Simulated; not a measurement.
## SrCu2As2 under changes of volume

One of the cells (18.959 Å³/atom); the others are scaled copies at fixed shape and fractional positions:

```
Sr As Cu
1.0
    -2.09277    2.09277    5.41093
     2.09277   -2.09277    5.41093
     2.09277    2.09277   -5.41093
Sr As Cu
1 2 2
Direct
  0.00000 0.00000 0.00000
  0.37027 0.37027 0.00000
  0.62973 0.62973 0.00000
  0.75000 0.25000 0.50000
  0.25000 0.75000 0.50000
```

The cell is a database's computed one.

- Program: an electronic-structure code
- Functional: PBE
- Potentials or basis: built-in PAW
- Cutoff: 420 eV (not typed: the program's choice for these potentials)
- k mesh: 9 × 9 × 9
- Occupations: fermi-dirac, width 0.05 eV
- Spin: no spin polarisation

```csv
volume (Å³/atom),energy over the lowest point (meV/atom),pressure (GPa),largest force (eV/Å)
17.821,?,?,?
18.200,20.40,5.6,0.331
18.579,9.46,3.7,0.240
18.959,2.82,2.0,0.158
19.338,0.00,0.4,0.083
19.717,0.62,-0.9,0.015
20.096,4.33,-2.2,0.047
```

**Question.** What does the run at 17.821 Å³/atom give?

**Answer.** Energy over the lowest point 36.10 meV/atom; pressure 7.7 GPa; largest force 0.431 eV/Å.

Worked out: A Birch-Murnaghan fit of order 3 (a polynomial in V^(-2/3)) to the other rows has its minimum at 19.45 Å³/atom with B0 = V·E''(V) = 72 GPa and B' = 4.6 at fixed shape and positions, which overstates the stiffness. It gives 36.10 meV/atom at 17.821 Å³/atom, against the run's 36.10, and -dE/dV = 7.7 GPa, against 7.7.

Energies are extrapolated to zero smearing.

Time and hardware: 6 timed runs behind this (PBE single point; inputs of 5 atoms) took 8.5 to 13 s of wall time each (median 11 s), on 2 threads of Arm Neoverse V2. Launch command: `dft run input.yaml --threads 2 --pin off --max-ram 5120MiB --backend cpu --events-out ev --progress --plain --runs-dir out`. The hosts were shared, and the program was a development build.
